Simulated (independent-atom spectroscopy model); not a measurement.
Line intensities are computed for a thin foil, without absorption or detector efficiency. Only a fixed set of main lines is modelled (Kα, Kβ; from Sc Lℓ, Lη, Lα, Lβ1-4,6,15, Lγ1-3; from Gd Mα and Mβ, which are rough), and Siegbahn partners within 80 eV are merged at their weighted mean. Lines under 0.5 % are left out. Conditions: 200 keV beam, spectrum up to 20 keV.

Question: Which composition gives this spectrum?

| energy (keV) | relative intensity |
| --- | --- |
| 0.277 | 23.9 |
| 0.525 | 94.5 |
| 2.347 | 100.0 |
| 2.444 | 51.7 |
| 9.184 | 3.2 |
| 10.450 | 6.3 |
| 10.551 | 55.1 |
| 11.349 | 0.58 |
| 12.142 | 0.80 |
| 12.307 | 2.7 |
| 12.614 | 21.2 |
| 12.620 | 11.8 |
| 12.794 | 3.0 |
| 14.765 | 4.3 |
| 15.097 | 0.71 |
| 15.216 | 0.84 |

In this model the signal per atom, relative to the largest, is 0.239 for the peak at 0.277, 0.315 for the peak at 0.525, 1.00 for the peak at 2.347.

A. PbCO₃
B. PbC₂O₄
C. Pb₂C₂O
D. Pb₂CO₄

Answer: A. Assignments: 0.277 C Kα1,2, 0.525 O Kα1,2, 2.347 Pb Mα1,2, 2.444 Pb Mβ, 9.184 Pb Lℓ, 10.450 Pb Lα2, 10.551 Pb Lα1, 11.349 Pb Lη, 12.142 Pb Lβ6, 12.307 Pb Lβ4, 12.614 Pb Lβ1, 12.620 Pb Lβ2,15, 12.794 Pb Lβ3, 14.765 Pb Lγ1, 15.097 Pb Lγ2, 15.216 Pb Lγ3. Intensity over signal per atom gives C 23.9/0.239 ≈ 100, O 94.5/0.315 ≈ 300, Pb 100.0/1.00 ≈ 100, in the ratio 1 : 3 : 1.
